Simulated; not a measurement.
Calculated electric field gradients for Lu2MgS4

The cell is a Materials Project structure (computed, not necessarily an observed phase), atoms as given.

Space group Fd-3m:1 (No. 227); a = 10.9307 Å.

| site | Wyckoff | site symmetry | x | y | z |
| --- | --- | --- | --- | --- | --- |
| Mg | 8b | -43m | 0.0000 | 0.0000 | 0.5000 |
| Lu | 16c | .-3m | 0.6250 | 0.6250 | 0.1250 |
| S | 32e | .3m | 0.3810 | 0.6190 | 0.1190 |

One atom of each set is listed; the run and its k-mesh use a cell of 14 atoms with edges of 7.73, 7.73, 7.73 Å.

Computed with an electronic-structure code: DFT, PBE, plane waves and PAW, scalar-relativistic, 420 eV cutoff, Γ-centred 5×5×5 k-points, Fermi–Dirac smearing 0.02 eV.

Conventions: |V_zz| ≥ |V_yy| ≥ |V_xx|, η = (V_xx − V_yy)/V_zz, C_Q = eQV_zz/h. ν_Q = 3|C_Q|/[2I(2I − 1)].

²⁵Mg: I = 5/2, Q = 199.4 mb; ¹⁷⁵Lu: I = 7/2, Q = 3490 mb; 33S: I = 3/2, Q = -69.40 mb. Quadrupole moments are those of Pyykkö's year-2017 table.

(1) Which values are expected at the nuclei?

Results:

(1) 

| site | atoms | first shell | C_Q (MHz) | η | ν_Q (MHz) |
| --- | --- | --- | --- | --- | --- |
| Mg | 2 | 4 S at 2.48 Å | 0 | – | 0 |
| Lu | 4 | 6 S at 2.67 Å | 38.9 | 0.00 | 2.78 |
| S | 8 | 1 Mg at 2.48 Å, 3 Lu at 2.67 Å | -4.97 | 0.00 | 2.49 |

An axis of threefold or higher order runs through Lu and S, so V_zz lies along it and η is zero. Mg sits on a cubic site, where every gradient vanishes.

Without spin–orbit coupling the gradients at and beside Lu can be off by some per cent, at some sites by more.

Hardware: 1 thread of Arm Neoverse V1 (aarch64; 8 cores open to the job, memory cap 2.5 GiB, no GPU), a shared host with a load of 0.2 a core. Wall time 49 s, CPU time 49 s, peak memory 0.77 GiB.
